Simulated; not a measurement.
**YRh: stiffness from a series of strains**

```xyz
2
Lattice="3.4070 0.0000 0.0000 0.0000 3.4070 0.0000 0.0000 0.0000 3.4070" Properties=species:S:1:pos:R:3 pbc="T T T"
Y     1.7035    1.7035    1.7035
Rh    0.0000    0.0000    0.0000
```

Atoms are numbered in the order listed.

The cell is COD entry 2310893, as deposited and not checked against the literature; nothing was relaxed.

All numbers below come from DFT, PBEsol, all-electron LAPW, scalar-relativistic.

Numerical set-up: a Γ-centred 11×11×11 k mesh, Fermi–Dirac smearing of 0.05 eV, basis error target 1 meV/atom, no spin polarisation.

The strain is applied along the Cartesian axes of the cell as listed (the other components stay zero). Fractional coordinates are held (clamped ions).

σ is the change of stress from the unstrained cell, whose pressure is -2.46 GPa (positive in compression); in σ tension is positive, so slopes are stress–strain coefficients at that pressure. In a metal the k mesh adds noise.

Only quantities that a quadratic follows smoothly over the whole series are listed; rougher ones are left out.

```
εxx = εyy  σzz (GPa)  σxx (GPa)
  -0.0200      -3.45      -5.61
  -0.0100      -1.61      -2.69
   0.0000       0.00       0.00
   0.0200       2.73       4.69
```

Q: Fit the series and read off the stiffness at zero strain.

A: Least-squares fits y = p0 + p1 x + p2 x² to the rows give σzz (GPa): p1 = 154, p2 = -920; σxx (GPa): p1 = 258, p2 = -1100. So 2 C12 = 154 GPa and C11 + C12 = 258 GPa.

Q: One run, at εxx = εyy = 0.0100, is withheld. Predict its row.

A: The fits give 1.46, 2.46; the run gave 1.44, 2.46.

Time and hardware: 5 timed runs behind this (inputs of 2 atoms) needed 16 to 37 s of wall time each (median 34 s), on one thread of Arm Neoverse V2 or Intel Xeon 6975P-C (Granite Rapids). Launch command: `dft run input.yaml --threads 1 --pin off --max-ram 3072MiB --backend cpu --events-out ev --progress --plain --runs-dir out`. The hosts were shared, so the times are rough. The program was a development build.
